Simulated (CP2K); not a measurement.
# TiNi under changes of volume

One of the cells (13.403 Å³/atom); the others are scaled copies at fixed shape and fractional positions:

```
CELL_PARAMETERS angstrom
2.73580 0.00000 0.00000
0.00000 2.73580 0.00000
0.00000 0.00000 3.58141
ATOMIC_POSITIONS crystal
Ni 0.00000 0.00000 0.00000
Ti 0.50000 0.50000 0.50000
```

The cell comes from a database or a generator and needn't be the stable form of this composition.

- Program: CP2K 2026.2
- Functional: PBEsol
- Potentials or basis: GTH_POTENTIALS Ni GTH-PBE-q18, Ti GTH-PBE-q12; TZVP-MOLOPT-SR-GTH basis
- Density cutoff: 8163 eV
- k mesh: 10 × 10 × 8
- Occupations: fermi-dirac, width 0.05 eV
- Spin: collinear spin, ferromagnetic start
- Starting moments: [1.0, 1.0] μB

```csv
volume (Å³/atom),energy over the lowest point (meV/atom),pressure (GPa)
12.599,4.41,4.7
12.867,0.00,0.8
13.135,2.58,-2.8
13.403,?,?
13.671,22.40,-8.7
13.939,39.28,-11.3
14.207,60.17,-13.5
```

What does the run at 13.403 Å³/atom give?

Energy over the lowest point 10.00 meV/atom; pressure -5.9 GPa.

Worked out: A Birch-Murnaghan fit of order 3 (a polynomial in V^(-2/3)) to the other rows has its minimum at 12.91 Å³/atom with B0 = V·E''(V) = 175 GPa and B' = 4.5 at fixed shape and positions, which overstates the stiffness. It gives 9.94 meV/atom at 13.403 Å³/atom, against the run's 10.00, and -dE/dV = -6.1 GPa, against -5.9.

Energies are extrapolated to zero smearing.

Caveats: the potentials were made for another functional, which shifts forces and pressure; the basis of atomic orbitals isn't converged, which shifts pressures, moduli and gaps.

Time and hardware: 7 timed runs behind this (PBEsol single point; inputs of 2 atoms) took 97 s to 4.2 min of wall time each (median 2 min), on one thread of Arm Neoverse V2. Launch command: `OMP_NUM_THREADS=1 cp2k.psmp -i tini_eos.inp -o tini_eos.out`. The hosts were shared, so the times are rough.
